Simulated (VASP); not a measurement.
# SiO₂: A learned difference between two levels of theory, by structures for the difference

SiO₂, P4_12_12 (no. 92), 24 atoms in the cell. PBE, delta-learned machine-learned force field; PAW potentials Si, O (PBE set).

| Structures for the difference | Force error with the learned difference (meV/Å) | Force error of the base level alone (meV/Å) | Time for a frame with the difference (s) | Time for a frame at the target level (s) |
|---|---|---|---|---|
| 8 | 5.4 | 156.8 | 10.2 | 39.7 |
| 30 | 2.1 | 156.8 | 12.3 | 54.4 |

## Input of the first row

INCAR.step1:
```
SYSTEM = SiO2
ALGO     = Normal         ! electronic algorithm
EDIFF    = 1E-6           ! SCF threshold, eV
ENCUT    = 520            ! plane-wave cutoff, eV
GGA      = PE             ! functional
IBRION   = 11             ! ionic algorithm
ISIF     = 2              ! what is computed and relaxed
ISMEAR   = 0              ! smearing method
ISYM     = 0            
KPAR     = 4            
LASPH    = .True.         ! aspherical terms in the spheres
LCHARG   = .False.        ! write CHGCAR
LREAL    = Auto         
LWAVE    = .False.        ! write WAVECAR
NCORE    = 2            
NELM     = 80             ! most SCF steps
NELMIN   = 4            
NSW      = 8              ! ionic steps
PREC     = Normal         ! precision mode
SIGMA    = 0.05           ! smearing width, eV
```

INCAR.step2, as INCAR.step1 but for:
```
- GGA = PE
+ LMIXTAU = .True.
+ METAGGA = R2SCAN
```

INCAR.step3:
```
SYSTEM = SiO2
LCHARG   = .False.        ! write CHGCAR
LWAVE    = .False.        ! write WAVECAR
ML_CTIFOR= 0.002        
ML_ICRITERIA= 0            
ML_LMLFF = .True.       
ML_MODE  = select        
```

INCAR.step4:
```
SYSTEM = SiO2
LCHARG   = .False.        ! write CHGCAR
LWAVE    = .False.        ! write WAVECAR
ML_LMLFF = .True.       
ML_MODE  = refit         
```

INCAR.step7:
```
SYSTEM = SiO2
ALGO     = Normal         ! electronic algorithm
EDIFF    = 1E-6           ! SCF threshold, eV
ENCUT    = 520            ! plane-wave cutoff, eV
GGA      = PE             ! functional
IBRION   = 11             ! ionic algorithm
ISIF     = 2              ! what is computed and relaxed
ISMEAR   = 0              ! smearing method
ISYM     = 0            
KPAR     = 4            
LASPH    = .True.         ! aspherical terms in the spheres
LCHARG   = .False.        ! write CHGCAR
LREAL    = Auto         
LWAVE    = .False.        ! write WAVECAR
ML_LMLFF = .True.       
ML_MODE  = delta        
ML_OUTPUT_MODE= 1            
NCORE    = 2            
NELM     = 80             ! most SCF steps
NELMIN   = 4            
NSW      = 8              ! ionic steps
PREC     = Normal         ! precision mode
SIGMA    = 0.05           ! smearing width, eV
```

KPOINTS.step1:
```
k-points
0
Monkhorst-Pack
  2 2 2
```

KPOINTS.step3:
```
k-points
0
Gamma
  1 1 1
```

POSCAR.fr.step1:
```
  0.493082088923    0.696296268548    0.752847337328
  0.032909932911    0.205838492094    0.700743171019
  0.698818072869    0.009813226601    0.496098979970
  0.213069653339    0.513756146889    0.458924636897
  0.536872110740    0.300698517709    0.229763745624
  0.989551483236    0.795559500446    0.222460078150
  0.306678281134    0.012179876144    0.995643852294
  0.808419600989    0.501089668227    0.959228562537
  0.202260071061    0.088040978782    0.797223454160
  0.623566145833    0.529540388617    0.816957872928
  0.441381487860    0.172741478303    0.068716614919
  0.908244428747    0.695351059564    0.033387263015
  0.820017166636    0.927220092141    0.324409993854
  0.378158033360    0.457424587490    0.287526951952
  0.575466967926    0.844198759744    0.601622771942
  0.097598726701    0.323648927276    0.515584177817
  0.431911076976    0.827594587812    0.940172142651
  0.951182780928    0.365150252846    0.861744347166
  0.859913053127    0.070149897299    0.656836199954
  0.307494839633    0.589971221669    0.648216994107
  0.571200636848    0.164033828629    0.423443470819
  0.063569651135    0.649938512236    0.368780252299
  0.151842701762    0.959144168713    0.162103630944
  0.728184414343    0.413753604703    0.160756508160

  0.484473010636    0.727437942334    0.729396189837
  0.006699223145    0.184837827161    0.693817633885
  0.698078443634    0.973831922279    0.427937206716
  0.184347023097    0.522913952116    0.496685894571
  0.480358420377    0.292642994350    0.254541428321
  0.986443143743    0.761670917715    0.201067362345
  0.299688216782    0.994220453381    0.959336590163
  0.774226891641    0.461873582816    0.963930287469
  0.177372860735    0.046076763576    0.758815367446
  0.620903567178    0.542721023831    0.813533021680
  0.365714372950    0.186664145392    0.071841799290
  0.930383286744    0.628447758852    0.006803858559
  0.785317854958    0.899673371268    0.232994605116
  0.360216877796    0.462622061308    0.342981587134
  0.562500535201    0.802511664562    0.519380507651
  0.082432779847    0.320186032717    0.512553989019
  0.469202911613    0.869960513055    0.913010616045
  0.906847841879    0.305239980883    0.860475888774
  0.852305852456    0.036655783662    0.592694967801
  0.292177022813    0.610350195110    0.692651700519
  0.554916200691    0.158728168891    0.419277389689
  0.036073930601    0.655736219316    0.395205650351
  0.164289085319    0.897154657387    0.129517677756
  0.674089635240    0.388690234984    0.159929241878

  0.395551122075    0.723105843727    0.679103041350
  0.873842869998    0.254655683951    0.637691576494
  0.630285937223    0.965425465094    0.395092829355
  0.120055227780    0.535534062469    0.410932046272
  0.434446264892    0.296542639195    0.191472294364
  0.923846096931    0.824931034569    0.111261138515
  0.200126516363    0.081308338341    0.894863431266
  0.702081771518    0.520631563990    0.947061795611
  0.057755210550    0.190330901217    0.759776167044
  0.501025419889    0.593518296913    0.846406859687
  0.343740483797    0.225187932185    0.977481614432
  0.867437183252    0.716487354566    0.926181193290
  0.734822025731    0.942417221561    0.186329679691
  0.282290849252    0.441458436894    0.281454828896
  0.511864711729    0.770025004810    0.490904096741
  0.924552599806    0.400216522928    0.463716114236
  0.309982563529    0.919531595531    0.766402735984
  0.757198478677    0.356148520755    0.811983683669
  0.759998852966    0.066671959032    0.550602209907
  0.227810096466    0.580405101294    0.602245978766
  0.478066440391    0.123621251735    0.330952892293
  0.035418450703    0.727938911334    0.304065811960
  0.073063478515    0.990247452413    0.066143152741
  0.621926443822    0.443441486362    0.156094780917

[... 45 lines left out ...]
  0.527790438013    0.064463569782    0.391853805027
  0.126357391376    0.700371951397    0.300765984758
  0.044371290636    0.986276220896    0.077561261532
  0.633177596736    0.373610807375    0.249163872864

  0.464658386513    0.873981335482    0.767685584129
  0.961684214070    0.462796382395    0.782454457599
  0.756373856559    0.144608074857    0.553252074558
  0.192463399921    0.671265130382    0.464087555449
  0.497869544109    0.403182648670    0.262652511564
  0.992564142529    0.990589982245    0.223438687542
  0.274205068472    0.222650124764    0.963288859800
  0.714615299250    0.713159993466    0.064884981840
  0.168054709482    0.380297034294    0.865737314792
  0.534494819851    0.727644407700    0.934074528090
  0.462126812354    0.287259357658    0.078806182912
  0.787570706104    0.915142203752    0.141085425676
  0.950267484428    0.093409982657    0.437638184754
  0.273351904475    0.480660706121    0.359329854283
  0.655190479734    0.961878869495    0.645484757818
  0.994258793469    0.599119201695    0.595437115857
  0.309541828324    0.029998332625    0.842116960739
  0.875952073513    0.609495829708    0.943202394349
  0.830044105620    0.272563786450    0.740096124916
  0.331771087364    0.770700375924    0.610360518659
  0.589332721207    0.245366558083    0.443159328260
  0.161145250967    0.812661300043    0.276230051444
  0.121480861843    0.158892365111    0.121818061369
  0.658859924032    0.584761554131    0.263364820857

  0.469077773523    0.940846803961    0.739316268922
  0.905950412399    0.432792979827    0.737648608287
  0.731613200439    0.134637063727    0.447182471153
  0.218064073557    0.648458696131    0.519287885380
  0.451037150228    0.402668450544    0.237322339543
  0.008587196166    0.905577200638    0.213041484045
  0.184576192491    0.213704406222    0.970038594929
  0.680930366889    0.688727283323    0.026844030978
  0.993537637568    0.281966383084    0.882268671686
  0.523314666158    0.821659192492    0.928063783143
  0.330968615955    0.368390986188    0.045683107205
  0.905278868213    0.804078136856    0.044302429736
  0.811000703900    0.938648453138    0.350826462691
  0.323340269562    0.460459641059    0.424596794580
  0.663914696212    0.039213459393    0.656806327097
  0.076493832582    0.565877538619    0.670436914836
  0.302833351502    0.093828721285    0.791889624932
  0.721257466136    0.527415806464    0.855872364355
  0.865196112026    0.312062130185    0.544025619777
  0.349664693711    0.810240952407    0.591690630179
  0.574026395370    0.214749423679    0.270356927177
  0.130552736986    0.762891385560    0.337989274431
  0.146047328567    0.082993503107    0.153672644960
  0.615073912030    0.563577871033    0.193967014598
```

POSCAR.fr.step2:
```
  0.493082088923    0.696296268548    0.752847337328
  0.032909932911    0.205838492094    0.700743171019
  0.698818072869    0.009813226601    0.496098979970
  0.213069653339    0.513756146889    0.458924636897
  0.536872110740    0.300698517709    0.229763745624
  0.989551483236    0.795559500446    0.222460078150
  0.306678281134    0.012179876144    0.995643852294
  0.808419600989    0.501089668227    0.959228562537
  0.202260071061    0.088040978782    0.797223454160
  0.623566145833    0.529540388617    0.816957872928
  0.441381487860    0.172741478303    0.068716614919
  0.908244428747    0.695351059564    0.033387263015
  0.820017166636    0.927220092141    0.324409993854
  0.378158033360    0.457424587490    0.287526951952
  0.575466967926    0.844198759744    0.601622771942
  0.097598726701    0.323648927276    0.515584177817
  0.431911076976    0.827594587812    0.940172142651
  0.951182780928    0.365150252846    0.861744347166
  0.859913053127    0.070149897299    0.656836199954
  0.307494839633    0.589971221669    0.648216994107
  0.571200636848    0.164033828629    0.423443470819
  0.063569651135    0.649938512236    0.368780252299
  0.151842701762    0.959144168713    0.162103630944
  0.728184414343    0.413753604703    0.160756508160

  0.484473010636    0.727437942334    0.729396189837
  0.006699223145    0.184837827161    0.693817633885
  0.698078443634    0.973831922279    0.427937206716
  0.184347023097    0.522913952116    0.496685894571
  0.480358420377    0.292642994350    0.254541428321
  0.986443143743    0.761670917715    0.201067362345
  0.299688216782    0.994220453381    0.959336590163
  0.774226891641    0.461873582816    0.963930287469
  0.177372860735    0.046076763576    0.758815367446
  0.620903567178    0.542721023831    0.813533021680
  0.365714372950    0.186664145392    0.071841799290
  0.930383286744    0.628447758852    0.006803858559
  0.785317854958    0.899673371268    0.232994605116
  0.360216877796    0.462622061308    0.342981587134
  0.562500535201    0.802511664562    0.519380507651
  0.082432779847    0.320186032717    0.512553989019
  0.469202911613    0.869960513055    0.913010616045
  0.906847841879    0.305239980883    0.860475888774
  0.852305852456    0.036655783662    0.592694967801
  0.292177022813    0.610350195110    0.692651700519
  0.554916200691    0.158728168891    0.419277389689
  0.036073930601    0.655736219316    0.395205650351
  0.164289085319    0.897154657387    0.129517677756
  0.674089635240    0.388690234984    0.159929241878

  0.395551122075    0.723105843727    0.679103041350
  0.873842869998    0.254655683951    0.637691576494
  0.630285937223    0.965425465094    0.395092829355
  0.120055227780    0.535534062469    0.410932046272
  0.434446264892    0.296542639195    0.191472294364
  0.923846096931    0.824931034569    0.111261138515
  0.200126516363    0.081308338341    0.894863431266
  0.702081771518    0.520631563990    0.947061795611
  0.057755210550    0.190330901217    0.759776167044
  0.501025419889    0.593518296913    0.846406859687
  0.343740483797    0.225187932185    0.977481614432
  0.867437183252    0.716487354566    0.926181193290
  0.734822025731    0.942417221561    0.186329679691
  0.282290849252    0.441458436894    0.281454828896
  0.511864711729    0.770025004810    0.490904096741
  0.924552599806    0.400216522928    0.463716114236
  0.309982563529    0.919531595531    0.766402735984
  0.757198478677    0.356148520755    0.811983683669
  0.759998852966    0.066671959032    0.550602209907
  0.227810096466    0.580405101294    0.602245978766
  0.478066440391    0.123621251735    0.330952892293
  0.035418450703    0.727938911334    0.304065811960
  0.073063478515    0.990247452413    0.066143152741
  0.621926443822    0.443441486362    0.156094780917

[... 45 lines left out ...]
  0.527790438013    0.064463569782    0.391853805027
  0.126357391376    0.700371951397    0.300765984758
  0.044371290636    0.986276220896    0.077561261532
  0.633177596736    0.373610807375    0.249163872864

  0.464658386513    0.873981335482    0.767685584129
  0.961684214070    0.462796382395    0.782454457599
  0.756373856559    0.144608074857    0.553252074558
  0.192463399921    0.671265130382    0.464087555449
  0.497869544109    0.403182648670    0.262652511564
  0.992564142529    0.990589982245    0.223438687542
  0.274205068472    0.222650124764    0.963288859800
  0.714615299250    0.713159993466    0.064884981840
  0.168054709482    0.380297034294    0.865737314792
  0.534494819851    0.727644407700    0.934074528090
  0.462126812354    0.287259357658    0.078806182912
  0.787570706104    0.915142203752    0.141085425676
  0.950267484428    0.093409982657    0.437638184754
  0.273351904475    0.480660706121    0.359329854283
  0.655190479734    0.961878869495    0.645484757818
  0.994258793469    0.599119201695    0.595437115857
  0.309541828324    0.029998332625    0.842116960739
  0.875952073513    0.609495829708    0.943202394349
  0.830044105620    0.272563786450    0.740096124916
  0.331771087364    0.770700375924    0.610360518659
  0.589332721207    0.245366558083    0.443159328260
  0.161145250967    0.812661300043    0.276230051444
  0.121480861843    0.158892365111    0.121818061369
  0.658859924032    0.584761554131    0.263364820857

  0.469077773523    0.940846803961    0.739316268922
  0.905950412399    0.432792979827    0.737648608287
  0.731613200439    0.134637063727    0.447182471153
  0.218064073557    0.648458696131    0.519287885380
  0.451037150228    0.402668450544    0.237322339543
  0.008587196166    0.905577200638    0.213041484045
  0.184576192491    0.213704406222    0.970038594929
  0.680930366889    0.688727283323    0.026844030978
  0.993537637568    0.281966383084    0.882268671686
  0.523314666158    0.821659192492    0.928063783143
  0.330968615955    0.368390986188    0.045683107205
  0.905278868213    0.804078136856    0.044302429736
  0.811000703900    0.938648453138    0.350826462691
  0.323340269562    0.460459641059    0.424596794580
  0.663914696212    0.039213459393    0.656806327097
  0.076493832582    0.565877538619    0.670436914836
  0.302833351502    0.093828721285    0.791889624932
  0.721257466136    0.527415806464    0.855872364355
  0.865196112026    0.312062130185    0.544025619777
  0.349664693711    0.810240952407    0.591690630179
  0.574026395370    0.214749423679    0.270356927177
  0.130552736986    0.762891385560    0.337989274431
  0.146047328567    0.082993503107    0.153672644960
  0.615073912030    0.563577871033    0.193967014598
```

6 further input files aren't shown.

Commands (each step's output is kept before the next begins):
```
cat potpaw_PBE.64/Si/POTCAR potpaw_PBE.64/O/POTCAR > POTCAR
# POSCAR.fr: 7 further structures after the one in POSCAR, taken evenly from ML_AB
cp INCAR.step1 INCAR
cp KPOINTS.step1 KPOINTS
cp POSCAR.step1 POSCAR
mpirun -np 8 vasp_std < POSCAR.fr > vasp.out
# POSCAR.fr: 7 further structures after the one in POSCAR, taken evenly from ML_AB
cp INCAR.step2 INCAR
mpirun -np 8 vasp_std < POSCAR.fr > vasp.out
# ML_AB written from the two interactive runs: energies, forces and stresses of the target level less those of the base level
cp INCAR.step3 INCAR
cp KPOINTS.step3 KPOINTS
cp POSCAR.step3 POSCAR
mpirun -np 8 vasp_gam > vasp.out
cp ML_ABN ML_AB
cp INCAR.step4 INCAR
mpirun -np 8 vasp_gam > vasp.out
# POSCAR.test: 7 further structures after the one in POSCAR, taken evenly from XDATCAR of a force-field run
cp INCAR.step1 INCAR
cp KPOINTS.step1 KPOINTS
cp POSCAR.step5 POSCAR
mpirun -np 8 vasp_std < POSCAR.test > vasp.out
# POSCAR.test: 7 further structures after the one in POSCAR, taken evenly from XDATCAR of a force-field run
cp INCAR.step2 INCAR
mpirun -np 8 vasp_std < POSCAR.test > vasp.out
cp ML_FFN ML_FF
# POSCAR.test: 7 further structures after the one in POSCAR, taken evenly from XDATCAR of a force-field run
cp INCAR.step7 INCAR
mpirun -np 8 vasp_std < POSCAR.test > vasp.out
```

Changes of the last row against the first:
```
(steps 1 and 2)
- NSW = 8
+ NSW = 30
```

VASP 6.6.1 took 865 s on 8 cores (AMD EPYC 7R13 (Zen 3)), a shared host.
